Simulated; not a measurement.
Debugging a calculation of Hf$_{3}$Si$_{2}$

Someone meant to compute Hf$_{3}$Si$_{2}$ with PBE, plane waves and PAW and wrote this input.

```yaml
crystal:
  lattice:
    - [6.98985191, 0.0, 0.0]
    - [0.0, 6.98985191, 0.0]
    - [0.0, 0.0, 3.66328402]
  atoms:
    - { symbol: Hf, position: [4.7058, 5.779, 1.8316] }
    - { symbol: Hf, position: [5.779, 2.2841, 1.8316] }
    - { symbol: Hf, position: [2.2841, 1.2108, 1.8316] }
    - { symbol: Hf, position: [1.2108, 4.7058, 1.8316] }
    - { symbol: Hf, position: [3.4949, 3.4949, 0.0] }
    - { symbol: Hf, position: [0.0, 0.0, 0.0] }
    - { symbol: Si, position: [4.3589, 0.864, 0.0] }
    - { symbol: Si, position: [6.1259, 4.3589, 0.0] }
    - { symbol: Si, position: [0.864, 2.631, 0.0] }
    - { symbol: Si, position: [2.631, 6.1259, 0.0] }
basis:
  ecutwfc: 420
kpoints:
  mp_grid: { grid: [4, 4, 6] }
hamiltonian:
  xc: pbe
scf:
  occupations: { method: gaussian, width: 0.1 }
  max_iter: 50
output:
  forces: true
  stress: true
  eigenvalues: true
```

Command:

```bash
dft run input.yaml --threads 2 --pin off --max-ram 5120MiB --backend cpu --events-out ev --progress --plain --runs-dir out
```

Output, shortened (HF is the Harris–Foulkes energy, dr2 the density residual in eV):

```text
Pseudopotential: Hf, paw, valence charge 26, recommended cutoff 420 eV (normal)
Pseudopotential: Si, paw, valence charge 4, recommended cutoff 420 eV (normal)
Crystal: 10 atoms, lattice volume = 178.981 Å³
Basis set: ecut = 420 eV, 3489 PW (Γ), exchange–correlation on 96×96×50 points (8 copies of the dense FFT grid, shifted against one another)
Bands: 104, of which v1, the nominal top of the filled ones, is band 86 counted from 1 (85 counted from 0)
Symmetry: 1 space group operations
Space group: P1 (ITA 1), of the structure as read, at distance tolerance 5.6e-5 Å
k-points: 52 of 96 (time reversal used)
Initial density: superposition of atomic densities, corrected by the library's trained network
SCF iter   1: HF=-96819.556741 eV  Δρ=1.63e-2  dr2=5.40e-1
SCF iter   2: HF=-96819.460691 eV  Δρ=9.57e-3  dr2=2.22e-1
SCF iter   3: HF=-96819.426676 eV  Δρ=2.52e-3  dr2=1.78e-2
SCF iter   4: HF=-96819.414754 eV  Δρ=1.40e-3  dr2=4.19e-3
   ...
SCF iter   9: HF=-96819.414883 eV  Δρ=1.71e-5  dr2=7.71e-7
SCF iter  10: HF=-96819.414883 eV  Δρ=1.01e-5  dr2=2.54e-7
SCF iter  11: F=-96819.414883 eV  HF=-96819.414883 eV  Δρ=3.76e-6  dr2=4.20e-8
SCF 1 converged in 11 iterations: F = -96819.414883 eV  dr2 = 4.20e-8
SCF converged after 11 iterations
Free energy (F): -96819.414883 eV
E sigma→0 (E₀):  -96819.405461 eV
Entropy (-TS):   -0.018844 eV (-1.884 meV/atom)
Fermi energy:    17.423243 eV
--- Forces (eV/Å), atoms counted from 1 ---
  atom   1  Hf   -26.19309654    25.48519281   -18.54801100
  atom   2  Hf    25.12067327    26.53202048   -18.68348008
  atom   3  Hf    26.82337252   -24.80174216   -18.76643139
  atom   4  Hf   -25.19407807   -26.43994942   -18.61499871
  atom   5  Hf    -0.07103456    -0.02214576     4.93397312
  atom   6  Hf    -0.83936586    -0.83178170     4.39470184
  atom   7  Si    24.62251948    25.81252943    16.30773584
  atom   8  Si   -25.76209621    24.62823388    16.29966679
  atom   9  Si    25.93662094   -24.46964173    16.34145221
  atom  10  Si   -24.44351422   -25.89272407    16.33537943
--- Stress (GPa, compression-positive) ---
      122.963299       0.038927      -0.300976
        0.038927     122.975798      -0.503000
       -0.300976      -0.503000      28.014458
  P = ⅓ Tr σ = 91.3179 GPa (913.179 kbar)
```

Problem. The run finished without an error. What is wrong all the same?

Solution. The fault is Cartesian positions typed as fractional ones. The positions, taken modulo the cell, no longer form the crystal. The cure is fractional positions.

The change to the input (which also takes the mesh and iteration limit of the reference run):

```diff
 crystal:
   atoms:
-    - { symbol: Hf, position: [4.7058, 5.779, 1.8316] }
-    - { symbol: Hf, position: [5.779, 2.2841, 1.8316] }
-    - { symbol: Hf, position: [2.2841, 1.2108, 1.8316] }
-    - { symbol: Hf, position: [1.2108, 4.7058, 1.8316] }
-    - { symbol: Hf, position: [3.4949, 3.4949, 0.0] }
+    - { symbol: Hf, position: [0.67322933, 0.82677067, 0.5] }
+    - { symbol: Hf, position: [0.82677067, 0.32677067, 0.5] }
+    - { symbol: Hf, position: [0.32677067, 0.17322933, 0.5] }
+    - { symbol: Hf, position: [0.17322933, 0.67322933, 0.5] }
+    - { symbol: Hf, position: [0.5, 0.5, 0.0] }
-    - { symbol: Si, position: [4.3589, 0.864, 0.0] }
-    - { symbol: Si, position: [6.1259, 4.3589, 0.0] }
-    - { symbol: Si, position: [0.864, 2.631, 0.0] }
-    - { symbol: Si, position: [2.631, 6.1259, 0.0] }
+    - { symbol: Si, position: [0.62360275, 0.12360275, 0.0] }
+    - { symbol: Si, position: [0.87639725, 0.62360275, 0.0] }
+    - { symbol: Si, position: [0.12360275, 0.37639725, 0.0] }
+    - { symbol: Si, position: [0.37639725, 0.87639725, 0.0] }
 kpoints:
-  mp_grid: { grid: [4, 4, 6] }
+  mp_grid: { grid: [6, 6, 10] }
 scf:
-  max_iter: 50
```

With the mended input the run converges and gives a largest force of 0.053 eV/Å, no gap. The faulty run's energy lay 5.99 eV per atom higher.

The mended run took 97 s on 2 threads of Intel(R) Xeon(R) Processor @ 2.50GHz (Skylake/Cascade Lake) (shared host), peak memory 1.1 GiB.